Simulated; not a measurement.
# GaS: the cell at several levels of theory, part 2 of 2

Plane waves. Earlier steps stand in the parts before.

## Step 4: Relaxation with PBE-D4

Input file input.yaml:

```yaml
crystal:
  lattice:
    - [3.5899992862, 0.0, 0.0]
    - [-1.7949996431, 3.1090305814, 0.0]
    - [0.0, 0.0, 15.4506922266]
  atoms:
    - { symbol: Ga, position: [0.3333333333, 0.6666666667, 0.1707832505] }
    - { symbol: Ga, position: [0.6666666667, 0.3333333333, 0.6707832505] }
    - { symbol: Ga, position: [0.3333333333, 0.6666666667, 0.3292167495] }
    - { symbol: Ga, position: [0.6666666667, 0.3333333333, 0.8292167495] }
    - { symbol: S, position: [0.3333333333, 0.6666666667, 0.6003454251] }
    - { symbol: S, position: [0.6666666667, 0.3333333333, 0.1003454251] }
    - { symbol: S, position: [0.3333333333, 0.6666666667, 0.8996545749] }
    - { symbol: S, position: [0.6666666667, 0.3333333333, 0.3996545749] }
kpoints:
  mp_grid: { grid: [12, 12, 2] }
hamiltonian:
  xc: pbe
  dispersion: d4
scf:
  occupations: { method: fermi_dirac, width: 0.02 }
relax:
  f_tol: 0.005
  cell: {}
```

Started as:

```
dft run input.yaml --threads 8 --pin off --max-ram 20275MiB --backend cpu --events-out ev --progress --plain --runs-dir out
```

What it wrote:

```text
Warning: RAYON_NUM_THREADS=8 ignored (pool sized by the plan → 8); use --threads N
Engine: dft, x86_64-unknown-linux-gnu
Pseudopotentials: kind: paw
Pseudopotential: Ga, paw, valence charge 13, recommended cutoff 420 eV (normal), Ga.paw
Pseudopotential: S, paw, valence charge 6, recommended cutoff 420 eV (normal), S.paw
Functional definition: PBE
  parameter kappa = 0.804
  parameter beta = 0.06672455060314922
  exchange = pbe_x(kappa = kappa, mu = beta*pi^2/3)
  correlation = pbe_c(beta = beta)
Crystal: 8 atoms, lattice volume = 172.452 Å³
Basis set: ecut = 420 eV, 3345 PW (Γ), exchange–correlation on 48×48×216 points (8 copies of the dense FFT grid, shifted against one another)
Bands: 46, of which v1, the nominal top of the filled ones, is band 38 counted from 1 (37 counted from 0)
Symmetry: 24 space group operations
Space group: P63/mmc (ITA 194), of the structure as read, at distance tolerance 5.6e-5 Å
k-points: 38 of 288
Non-local potential: Ga, projectors of the file, l = 0: 2, l = 1: 2, l = 2: 3, l = 3: 1
Non-local potential: S, projectors of the file, l = 0: 2, l = 1: 2, l = 2: 2
PAW form: soft (Blöchl's): semilocal exchange-correlation on the pseudo side does not see the compensation charge
PAW one-centre angular grid: Ga, 590 points (default); XC on 64 Gauss nodes
PAW one-centre angular grid: S, 110 points (default); XC on 64 Gauss nodes
Initial density: superposition of atomic densities (neutral atoms: chi_scale 0, normalization atom), corrected by the library's trained network
Initial wavefunctions: pseudopotential atomic-orbital guess
Functional: x = pbe(κ = 0.804, μ = 0.2195149727645171), c = pbe(β = 0.06672455060314922)
SCF iter   1: F=—  HF=-18748.377982 eV  |F-HF|=—  |Δ(HF+E_count)|=         —  Δρ=1.31e-3  dr2=2.38e-3  ethr=1.77e-3  ⟨swp⟩=7.3  Hψ=6975  notcnv=0
preconditioner: auto → Resta (q_TF=auto, 2.380 Å⁻¹)  ε∞=4.0  [insulator: Δε(μ)=1.552 eV  Ē_g=14.151 eV  σ=0.020 eV  W_gap=1.00  n_scr=52 (ndim 8)  ℏωp=24.7 eV  f_vac=0.035  D(μ)=0.00/eV (n_scr^D=0)  ε∞_Penn≈4.0]
SCF iter   2: F=—  HF=-18748.377752 eV  |F-HF|=—  |Δ(HF+E_count)|=   2.31e-4  Δρ=7.06e-4  dr2=6.51e-4  ethr=3.14e-6  ⟨swp⟩=2.1  Hψ=3587  notcnv=0  defer=74
SCF iter   3: F=—  HF=-18748.378135 eV  |F-HF|=—  |Δ(HF+E_count)|=   3.83e-4  Δρ=2.15e-4  dr2=5.20e-5  ethr=8.56e-7  ⟨swp⟩=2.0  Hψ=3082  notcnv=0  defer=74
SCF iter   4: F=—  HF=-18748.378113 eV  |F-HF|=—  |Δ(HF+E_count)|=   2.21e-5  Δρ=7.18e-5  dr2=7.12e-6  ethr=6.84e-8  ⟨swp⟩=2.0  Hψ=3054  notcnv=0  defer=74
SCF iter   5: F=—  HF=-18748.378247 eV  |F-HF|=—  |Δ(HF+E_count)|=   1.35e-4  Δρ=2.55e-5  dr2=1.21e-6  ethr=9.37e-9  ⟨swp⟩=3.0  Hψ=3132  notcnv=0  defer=74
SCF iter   6: F=—  HF=-18748.378249 eV  |F-HF|=—  |Δ(HF+E_count)|=   1.60e-6  Δρ=7.88e-6  dr2=1.53e-7  ethr=1.60e-9  ⟨swp⟩=2.0  Hψ=2234  notcnv=0  defer=74
SCF iter   7: F=-18748.378249 eV  HF=-18748.378249 eV  |F-HF|=2.51e-9  |Δ(HF+E_count)|=   1.64e-7  Δρ=2.49e-6  dr2=1.90e-8  ethr=1.32e-10  ⟨swp⟩=4.1  Hψ=5993  notcnv=0
SCF 1 converged in 7 iterations: F = -18748.378249 eV  dr2 = 1.90e-8
relax step   1: F+E_penalty+E_count = -18748.37824899 eV  Δ(F+E_penalty+E_count) = +0.000e0 eV  max|allowed force component| = 1.173e-2 eV/Å  Δτ_max = 0.0000 Å  P = -0.507 GPa  Ω = 172.452 Å³  (7 SCF iters, dr2 threshold 1.00e-7 eV, accepted)
Crystal: 8 atoms, lattice volume = 168.746 Å³
Basis set: ecut = 420 eV, 3213 PW (Γ), exchange–correlation on 48×48×216 points (8 copies of the dense FFT grid, shifted against one another)
Initial density: handed on by an earlier stage of this run
Initial wavefunctions: those handed on with the density
iter 1 solved again at ethr=1.39e-5 eV; its pass at ethr=3.10e-3 eV (dr2=1.06e-2 eV) is discarded
SCF iter   1: F=—  HF=-18748.382825 eV  |F-HF|=—  |Δ(HF+E_count)|=         —  Δρ=2.65e-3  dr2=1.05e-2  ethr=1.39e-5  ⟨swp⟩=2.1  Hψ=8574  notcnv=0
preconditioner: auto → Resta (q_TF=auto, 2.389 Å⁻¹)  ε∞=4.1  [insulator: Δε(μ)=1.439 eV  Ē_g=14.182 eV  σ=0.020 eV  W_gap=1.00  n_scr=52 (ndim 8)  ℏωp=24.9 eV  f_vac=0.024  D(μ)=0.00/eV (n_scr^D=0)  ε∞_Penn≈4.1]
SCF iter   2: F=—  HF=-18748.381138 eV  |F-HF|=—  |Δ(HF+E_count)|=   1.69e-3  Δρ=1.39e-3  dr2=2.01e-3  ethr=1.38e-5  ⟨swp⟩=2.0  Hψ=2348  notcnv=0
SCF iter   3: F=—  HF=-18748.381065 eV  |F-HF|=—  |Δ(HF+E_count)|=   7.34e-5  Δρ=3.46e-4  dr2=2.73e-4  ethr=2.65e-6  ⟨swp⟩=2.2  Hψ=3221  notcnv=0
SCF iter   4: F=—  HF=-18748.380911 eV  |F-HF|=—  |Δ(HF+E_count)|=   1.54e-4  Δρ=1.54e-4  dr2=3.85e-5  ethr=3.60e-7  ⟨swp⟩=2.0  Hψ=3192  notcnv=0
SCF iter   5: F=—  HF=-18748.380925 eV  |F-HF|=—  |Δ(HF+E_count)|=   1.41e-5  Δρ=5.77e-5  dr2=6.68e-6  ethr=5.06e-8  ⟨swp⟩=2.0  Hψ=3122  notcnv=0
SCF iter   6: F=-18748.380936 eV  HF=-18748.380935 eV  |F-HF|=1.64e-6  |Δ(HF+E_count)|=   9.64e-6  Δρ=1.74e-5  dr2=6.90e-7  ethr=1.05e-9  ⟨swp⟩=3.0  Hψ=7432  notcnv=0
SCF 2 converged in 6 iterations: F = -18748.380936 eV  dr2 = 6.90e-7
relax step   2: F+E_penalty+E_count = -18748.38093616 eV  Δ(F+E_penalty+E_count) = -2.687e-3 eV  max|allowed force component| = 7.359e-2 eV/Å  Δτ_max = 0.0405 Å  P = -0.055 GPa  Ω = 168.746 Å³  energy of the carried Pulay correction = +7.367e-4 eV  (6 SCF iters, dr2 threshold 8.00e-7 eV, accepted)
Crystal: 8 atoms, lattice volume = 169.857 Å³
Basis set: ecut = 420 eV, 3249 PW (Γ), exchange–correlation on 48×48×216 points (8 copies of the dense FFT grid, shifted against one another)
iter 1 solved again at ethr=2.75e-6 eV; its pass at ethr=3.10e-3 eV (dr2=2.09e-3 eV) is discarded
SCF iter   1: F=—  HF=-18748.382777 eV  |F-HF|=—  |Δ(HF+E_count)|=         —  Δρ=1.62e-3  dr2=2.07e-3  ethr=2.75e-6  ⟨swp⟩=2.3  Hψ=8403  notcnv=0
preconditioner: auto → Resta (q_TF=auto, 2.386 Å⁻¹)  ε∞=4.1  [insulator: Δε(μ)=1.503 eV  Ē_g=14.168 eV  σ=0.020 eV  W_gap=1.00  n_scr=52 (ndim 8)  ℏωp=24.8 eV  f_vac=0.032  D(μ)=0.00/eV (n_scr^D=0)  ε∞_Penn≈4.1]
SCF iter   2: F=—  HF=-18748.382492 eV  |F-HF|=—  |Δ(HF+E_count)|=   2.85e-4  Δρ=8.30e-4  dr2=5.42e-4  ethr=2.72e-6  ⟨swp⟩=2.1  Hψ=3078  notcnv=0
SCF iter   3: F=—  HF=-18748.382509 eV  |F-HF|=—  |Δ(HF+E_count)|=   1.80e-5  Δρ=1.30e-4  dr2=4.23e-5  ethr=7.13e-7  ⟨swp⟩=2.0  Hψ=3175  notcnv=0
SCF iter   4: F=—  HF=-18748.382483 eV  |F-HF|=—  |Δ(HF+E_count)|=   2.69e-5  Δρ=6.87e-5  dr2=7.90e-6  ethr=5.57e-8  ⟨swp⟩=2.0  Hψ=3192  notcnv=0
SCF iter   5: F=—  HF=-18748.382485 eV  |F-HF|=—  |Δ(HF+E_count)|=   2.89e-6  Δρ=2.24e-5  dr2=1.23e-6  ethr=1.04e-8  ⟨swp⟩=2.0  Hψ=3181  notcnv=0
SCF iter   6: F=-18748.382487 eV  HF=-18748.382487 eV  |F-HF|=2.91e-7  |Δ(HF+E_count)|=   1.09e-6  Δρ=7.65e-6  dr2=1.84e-7  ethr=4.45e-10  ⟨swp⟩=4.7  Hψ=6308  notcnv=0
SCF 3 converged in 6 iterations: F = -18748.382487 eV  dr2 = 1.84e-7
relax step   3: F+E_penalty+E_count = -18748.38248684 eV  Δ(F+E_penalty+E_count) = -1.551e-3 eV  max|allowed force component| = 4.804e-2 eV/Å  Δτ_max = 0.0236 Å  P = +0.073 GPa  Ω = 169.857 Å³  energy of the carried Pulay correction = +5.141e-4 eV  (6 SCF iters, dr2 threshold 3.38e-7 eV, accepted)
Crystal: 8 atoms, lattice volume = 169.820 Å³
iter 1 solved again at ethr=1.30e-7 eV; its pass at ethr=3.10e-3 eV (dr2=9.86e-5 eV) is discarded
SCF iter   1: F=—  HF=-18748.382854 eV  |F-HF|=—  |Δ(HF+E_count)|=         —  Δρ=3.89e-4  dr2=9.98e-5  ethr=1.30e-7  ⟨swp⟩=2.6  Hψ=8364  notcnv=0
preconditioner: auto → Resta (q_TF=auto, 2.386 Å⁻¹)  ε∞=4.1  [insulator: Δε(μ)=1.490 eV  Ē_g=14.171 eV  σ=0.020 eV  W_gap=1.00  n_scr=52 (ndim 8)  ℏωp=24.8 eV  f_vac=0.030  D(μ)=0.00/eV (n_scr^D=0)  ε∞_Penn≈4.1]
SCF iter   2: F=—  HF=-18748.382795 eV  |F-HF|=—  |Δ(HF+E_count)|=   5.90e-5  Δρ=1.90e-4  dr2=2.08e-5  ethr=1.30e-7  ⟨swp⟩=2.0  Hψ=3192  notcnv=0
SCF iter   3: F=—  HF=-18748.382797 eV  |F-HF|=—  |Δ(HF+E_count)|=   2.20e-6  Δρ=2.77e-5  dr2=8.20e-7  ethr=2.73e-8  ⟨swp⟩=2.9  Hψ=3123  notcnv=0
SCF iter   4: F=—  HF=-18748.382798 eV  |F-HF|=—  |Δ(HF+E_count)|=   4.54e-7  Δρ=1.12e-5  dr2=1.62e-7  ethr=1.90e-10  ⟨swp⟩=4.3  Hψ=6255  notcnv=0
SCF iter   5: F=-18748.382798 eV  HF=-18748.382798 eV  |F-HF|=3.82e-8  |Δ(HF+E_count)|=   2.48e-8  Δρ=3.60e-6  dr2=4.07e-8  ethr=1.90e-10  ⟨swp⟩=4.0  Hψ=6232  notcnv=0
SCF 4 converged in 5 iterations: F = -18748.382798 eV  dr2 = 4.07e-8
relax step   4: F+E_penalty+E_count = -18748.38279774 eV  Δ(F+E_penalty+E_count) = -3.109e-4 eV  max|allowed force component| = 2.161e-2 eV/Å  Δτ_max = 0.0041 Å  P = -0.006 GPa  Ω = 169.820 Å³  energy of the carried Pulay correction = +5.216e-4 eV  (5 SCF iters, dr2 threshold 1.44e-7 eV, accepted)
Crystal: 8 atoms, lattice volume = 169.817 Å³
Basis set: ecut = 420 eV, 3237 PW (Γ), exchange–correlation on 48×48×216 points (8 copies of the dense FFT grid, shifted against one another)
iter 1 solved again at ethr=3.71e-8 eV; its pass at ethr=3.10e-3 eV (dr2=2.82e-5 eV) is discarded
SCF iter   1: F=—  HF=-18748.382900 eV  |F-HF|=—  |Δ(HF+E_count)|=         —  Δρ=1.90e-4  dr2=2.69e-5  ethr=3.71e-8  ⟨swp⟩=2.1  Hψ=7973  notcnv=0
preconditioner: auto → Resta (q_TF=auto, 2.386 Å⁻¹)  ε∞=4.1  [insulator: Δε(μ)=1.484 eV  Ē_g=14.172 eV  σ=0.020 eV  W_gap=1.00  n_scr=52 (ndim 8)  ℏωp=24.8 eV  f_vac=0.030  D(μ)=0.00/eV (n_scr^D=0)  ε∞_Penn≈4.1]
SCF iter   2: F=—  HF=-18748.382850 eV  |F-HF|=—  |Δ(HF+E_count)|=   4.97e-5  Δρ=9.22e-5  dr2=5.15e-6  ethr=3.55e-8  ⟨swp⟩=2.1  Hψ=2199  notcnv=0
SCF iter   3: F=—  HF=-18748.382850 eV  |F-HF|=—  |Δ(HF+E_count)|=   3.23e-7  Δρ=1.87e-5  dr2=5.00e-7  ethr=6.78e-9  ⟨swp⟩=2.3  Hψ=3192  notcnv=0
SCF iter   4: F=—  HF=-18748.382850 eV  |F-HF|=—  |Δ(HF+E_count)|=   1.38e-8  Δρ=5.99e-6  dr2=5.25e-8  ethr=6.58e-10  ⟨swp⟩=2.0  Hψ=3192  notcnv=0
SCF iter   5: F=-18748.382850 eV  HF=-18748.382850 eV  |F-HF|=1.10e-8  |Δ(HF+E_count)|=   1.52e-8  Δρ=2.65e-6  dr2=1.24e-8  ethr=3.84e-11  ⟨swp⟩=4.1  Hψ=6244  notcnv=0
SCF 5 converged in 5 iterations: F = -18748.382850 eV  dr2 = 1.24e-8
relax step   5: F+E_penalty+E_count = -18748.38284962 eV  Δ(F+E_penalty+E_count) = -5.187e-5 eV  max|allowed force component| = 3.233e-3 eV/Å  Δτ_max = 0.0016 Å  P = +0.007 GPa  Ω = 169.817 Å³  energy of the carried Pulay correction = +5.222e-4 eV  (5 SCF iters, dr2 threshold 2.92e-8 eV, accepted)
Initial wavefunctions: pseudopotential atomic-orbital guess (no wavefunctions were taken with the density)
iter 1 solved again at ethr=1.85e-7 eV; its pass at ethr=3.10e-3 eV (dr2=1.40e-4 eV) is discarded
SCF iter   1: F=—  HF=-18748.382369 eV  |F-HF|=—  |Δ(HF+E_count)|=         —  Δρ=1.66e-5  dr2=1.37e-7  ethr=1.85e-7  ⟨swp⟩=3.1  Hψ=11823  notcnv=0
preconditioner: auto → Resta (q_TF=auto, 2.386 Å⁻¹)  ε∞=4.1  [insulator: Δε(μ)=1.483 eV  Ē_g=14.171 eV  σ=0.020 eV  W_gap=1.00  n_scr=52 (ndim 8)  ℏωp=24.8 eV  f_vac=0.030  D(μ)=0.00/eV (n_scr^D=0)  ε∞_Penn≈4.1]
SCF iter   2: F=—  HF=-18748.382328 eV  |F-HF|=—  |Δ(HF+E_count)|=   4.14e-5  Δρ=1.68e-5  dr2=2.24e-7  ethr=1.80e-10  ⟨swp⟩=2.4  Hψ=3216  notcnv=0
SCF iter   3: F=—  HF=-18748.382328 eV  |F-HF|=—  |Δ(HF+E_count)|=   2.80e-8  Δρ=4.99e-6  dr2=1.84e-8  ethr=1.80e-10  ⟨swp⟩=2.0  Hψ=3161  notcnv=0
SCF iter   4: F=—  HF=-18748.382328 eV  |F-HF|=—  |Δ(HF+E_count)|=   7.95e-9  Δρ=4.90e-7  dr2=3.59e-10  ethr=2.43e-11  ⟨swp⟩=2.0  Hψ=3192  notcnv=0
SCF iter   5: F=—  HF=-18748.382328 eV  |F-HF|=—  |Δ(HF+E_count)|=  8.40e-10  Δρ=2.05e-7  dr2=9.05e-11  ethr=1.00e-12  ⟨swp⟩=4.3  Hψ=6254  notcnv=0
SCF iter   6: F=-18748.382328 eV  HF=-18748.382328 eV  |F-HF|=7.28e-12  |Δ(HF+E_count)|=  8.00e-11  Δρ=6.18e-8  dr2=8.98e-12  ethr=1.00e-12  ⟨swp⟩=4.0  Hψ=6117  notcnv=0
SCF 6 converged in 6 iterations: F = -18748.382328 eV  dr2 = 8.98e-12
relax step   6: F+E_penalty+E_count = -18748.38232779 eV  Δ(F+E_penalty+E_count) = +5.218e-4 eV  max|allowed force component| = 3.295e-3 eV/Å  Δτ_max = 0.0000 Å  P = +0.007 GPa  Ω = 169.817 Å³  stress off target by 2.02e-2 GPa  SCF on the basis re-selected at this cell (its energy is not comparable with the rows above)  (6 SCF iters)
basis re-selected at this cell: Δ(F+E_penalty+E_count) = +5.218e-4 eV, ΔP = +0.000 GPa vs the last step (what re-selecting the basis moved, of the pressure what is left beyond the Pulay correction that the steps carried, after the strain that the cell walked since its last selection, with what the two solves' SCF thresholds leave and, on support functions, any second-order correction that the steps lacked; it is no measure of the basis error at this ecutwfc). This SCF's stress stands 2.02e-2 GPa from its target on what of the cell is left free (relax.cell.stress_tol is 5.00e-2 GPa) and its largest allowed force component is 3.30e-3 eV/Å (relax.f_tol is 5.00e-3 eV/Å): within both
SCF converged after 6 iterations
Free energy (F): -18748.382328 eV
Harris-Foulkes:  -18748.382328 eV  (|F-HF|=7.28e-12)
Internal energy: -18748.382328 eV  (E = F + TS)
E sigma→0 (E₀):  -18748.382328 eV
Fermi energy:    7.318086 eV
--- Per-component energies (eV) ---
  E_band       = -302.471350
  E_kinetic    = 889.668926
  E_local      = -9897.080640  (includes V_loc(G=0)·N_el)
  E_nonlocal   = 1815.193537
  E_hartree    = 4569.074041
  E_xc         = -664.194509
  E_vxc        = -580.891927  (∫ρ·V_xc dr)
  E_paw        = -10358.306584  (= ΣΔE_a)
  E_vpaw       = -1667.508969  (= ΣTr[D̂ρ^β])
  E_aug_tail   = -0.000445  (compensation charges beyond the density's cutoff)
  E_ewald      = -5099.788285
  E_disp       = -2.948370  (pairwise vdW)
  E_smearing   = -0.000000  (= −TS)
  E_closure    = -0.000000  (closes the sum)
  Σ components = -18748.382328   (vs F -18748.382328, Δ=0.00e0)
--- Forces (eV/Å), atoms counted from 1 ---
  atom   1  Ga     0.00000000    -0.00000000     0.00297055
  atom   2  Ga     0.00000000     0.00000000     0.00297055
  atom   3  Ga     0.00000000    -0.00000000    -0.00297055
  atom   4  Ga     0.00000000     0.00000000    -0.00297055
  atom   5  S     -0.00000000    -0.00000000    -0.00329519
  atom   6  S      0.00000000     0.00000000    -0.00329519
  atom   7  S     -0.00000000    -0.00000000     0.00329519
  atom   8  S      0.00000000     0.00000000     0.00329519
  max |Σ_I F_I| component: 1.85e-17 eV/Å
--- Stress (GPa, compression-positive) ---
        0.000473       0.000000       0.000000
        0.000000       0.000473       0.000000
        0.000000       0.000000       0.020208
  P = ⅓ Tr σ = 0.0071 GPa (0.071 kbar)
--- Relaxed structure (5 steps of the walk, 5 accepted, 1 SCFs on fresh bases) ---
  F+E_penalty+E_count = -18748.38232779 eV   max|allowed force component| = 3.295e-3 eV/Å   (the final SCF, on the basis selected at the relaxed cell)
  cell:  # Å, volume = 169.8169 Å³
    - [3.5820792760118305, 2.587842521383887e-36, 0.0]
    - [-1.7910396380059153, 3.1021716513960147, 0.0]
    - [0.0, 0.0, 15.281984819348317]
  atoms:
    - { symbol: Ga, position: [0.3333333333333333, 0.6666666666666666, 0.17013210380476385] }
    - { symbol: Ga, position: [0.6666666666666667, 0.3333333333333333, 0.6701321038047638] }
    - { symbol: Ga, position: [0.3333333333333333, 0.6666666666666666, 0.3298678961952362] }
    - { symbol: Ga, position: [0.6666666666666667, 0.3333333333333333, 0.8298678961952363] }
    - { symbol: S, position: [0.3333333333333333, 0.6666666666666666, 0.5989859636273508] }
    - { symbol: S, position: [0.6666666666666667, 0.3333333333333333, 0.09898596362735086] }
    - { symbol: S, position: [0.3333333333333333, 0.6666666666666666, 0.9010140363726493] }
    - { symbol: S, position: [0.6666666666666667, 0.3333333333333333, 0.4010140363726492] }
```

Wall time 24 s (8 threads of Intel Xeon at 2.70GHz, shared host); peak memory 0.86 GiB.

Step by step:

```
step  energy change (meV/atom)  largest force (eV/Å)  pressure (GPa)  volume (Å³/atom)
   1                       0.0                0.0117           -0.51            21.556
   2                      -0.3                0.0736           -0.05            21.093
   3                      -0.5                0.0480            0.07            21.232
   4                      -0.6                0.0216           -0.01            21.227
   5                      -0.6                0.0032            0.01            21.227
   6                      -0.5                0.0033            0.01            21.227
```

Step 6 solves the same cell on a plane-wave basis chosen anew, so the energy can jump there without a move.

The table lists every geometry solved, with passes on a fresh basis, whose energies don't compare exactly with the rows above.

|  | before | after | change |
| --- | --- | --- | --- |
| a (Å) | 3.590 | 3.582 | -0.22 % |
| c (Å) | 15.451 | 15.282 | -1.09 % |
| volume (Å³/atom) | 21.556 | 21.227 | -1.53 % |
| shortest distance (Å) | 2.341 | 2.336 | -0.19 % |
| space group | P6_3/mmc | P6_3/mmc | same |

## Step 5: The cells side by side

The summary covers parts 1 to 2.

```
       level  a (Å)   c (Å)  volume (Å³/atom)  space group  SCF geometries
  PBE-D3(BJ)  3.590  15.451            21.556     P6_3/mmc               5
r2SCAN+rVV10  3.580  15.563            21.587     P6_3/mmc               5
      PBE-D4  3.582  15.282            21.227     P6_3/mmc               6
```

From the start to the first minimum the volume moved by -0.0 %. The volume runs from PBE-D4 (least) to r2SCAN+rVV10 (most), a spread of 1.7 %, or 0.6 % in length if all axes shared it alike.
